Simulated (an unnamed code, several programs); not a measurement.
AlGaAs2 (R3m) from a database of computed structures, relaxed with PBE in the unnamed code (plane waves, PAW): the symmetry is R3m (No. 160, trigonal); conventional cell a = 4.058 Å, c = 19.851 Å, 23.60 Å³ an atom. Al has 4 As at 2.48 Å; Ga has 4 As at 2.49 Å; As has 1 Al at 2.48 Å and 3 Ga at 2.49 Å; As has 3 Al at 2.48 Å and 1 Ga at 2.49 Å. The cell was then scaled with its shape and fractional coordinates held, which makes it stiffer than a relaxed compression. The values are computed, spin-unpolarised, and not measurements.

```csv
V (Å³/atom),E (meV/atom)
22.181,19.28
23.597,0.00
24.305,3.95
25.013,15.13
```

(1) Pass a cubic E = c₀ + c₁u + c₂u² + c₃u³, with u = V − 23.774 Å³, through these points.

(2) Where is the minimum, and what bulk modulus follows?

(3) Predict the energy and the pressure at the withheld volume, 22.889 Å³.

Answers

(1) c₀ = 0.23, c₁ = +2.804, c₂ = 8.239, c₃ = -0.6446 (meV and Å³).

(2) dE/du = 0 at u = -0.167, so V₀ = 23.61 Å³. B = V₀ d²E/dV² = 23.61 × (2c₂ + 6c₃u) = 23.61 × 17.123 = 404 meV/Å³, and 1 meV/Å³ is 0.16022 GPa: 65 GPa. A third-order Birch-Murnaghan fit to all five points gives 23.60 Å³ and 64 GPa.

(3) With u = -0.885: E ≈ 4.65 meV and P = −dE/dV ≈ +2.13 GPa. The run gives 4.60 meV and, from its stress, +2.12 GPa.

Run times: 5 of the runs behind this (PBE single point; inputs of 4 atoms) took 1.7 to 2.1 s of wall time each (median 2 s), on 2 threads of Intel Xeon 6975P-C (Granite Rapids). Launch command: `dft run input.yaml --threads 2 --pin off --max-ram 2764MiB --backend cpu --events-out ev --progress --plain --runs-dir out`. The hosts were shared, and the unnamed code was a development build.
